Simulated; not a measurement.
## A series in volume per atom on GdSe

All results are calculated. Periodic Kohn-Sham DFT of a crystal at fixed atoms; pressure and stress are positive in compression; the energy is the free energy less that of spherical unpolarised free atoms; site moments are those in the method's own spheres, positive along +z.

Cell of the first row (space group Fm-3m, No. 225):
```
GdSe
1.0
      0.0000     2.8465     2.8465
      2.8465     0.0000     2.8465
      2.8465     2.8465     0.0000
Gd Se
1 1
Direct
  0.00000 0.00000 0.00000
  0.50000 0.50000 0.50000
```

Settings of every row: method frozen-core PAW; functional PBE; relativity scalar; k mesh 12x12x12; filling fermi-dirac; smearing width 0.05 eV; wave cutoff 420 eV; paw set soft_2.

Atom:
```csv
element,start moment (bohr magneton)
Gd,7
Se,0
```

Limits: no spin-orbit coupling on heavy atoms; open f shell, the state may not be the lowest; with one magnetic atom in the cell only parallel moments are possible.

```csv
row,volume per atom (Å³),pressure (GPa),cell moment (bohr magneton)
1,23.064,7.048,6.803
2,23.544,?,?
3,24.025,3.35,6.799
4,24.505,1.778,6.797
5,24.986,0.367,6.794
```

Question: what pressure should row 2 give?

Worked fit of pressure. Take u = (V_r/V)^(2/3) − 1 with V_r = 24.265 Å³ an atom, which is twice the finite (Eulerian) strain; such expansions in the strain, on which the Birch-Murnaghan equation of state is built, carry the rest volume and the bulk modulus. The shown rows have u = 0.03442, 0.00665, -0.00654, -0.01933. Least squares give pressure = 2.5426 + 119.147 × u + 341.3 × u² GPa; a straight line predicts inner rows, each left out in turn, worse (root mean square 0.15 against 5.5e-05 GPa). All shown rows lie on it to the printed digit. The withheld row has u = 0.02031, so the fit gives 2.5426 + 119.147 × (0.02031) + 341.3 × (0.02031)² = 5.103 GPa.

The calculation gave 5.1 GPa. The fit lies 0.003 GPa (0.045 % of the column's range) above it; its largest miss of a shown row is 0.000 GPa.

The other values of row 2: cell moment 6.801 bohr magneton.

Cost: 5 timed runs behind this (inputs of 2 atoms) needed 19 to 34 s of wall time each (median 20 s), on one thread of Arm Neoverse V1. Launch command: `dft run input.yaml --threads 1 --pin off --max-ram 3072MiB --backend cpu --events-out ev --progress --plain --runs-dir out`. The hosts were shared, and the program was a development build.
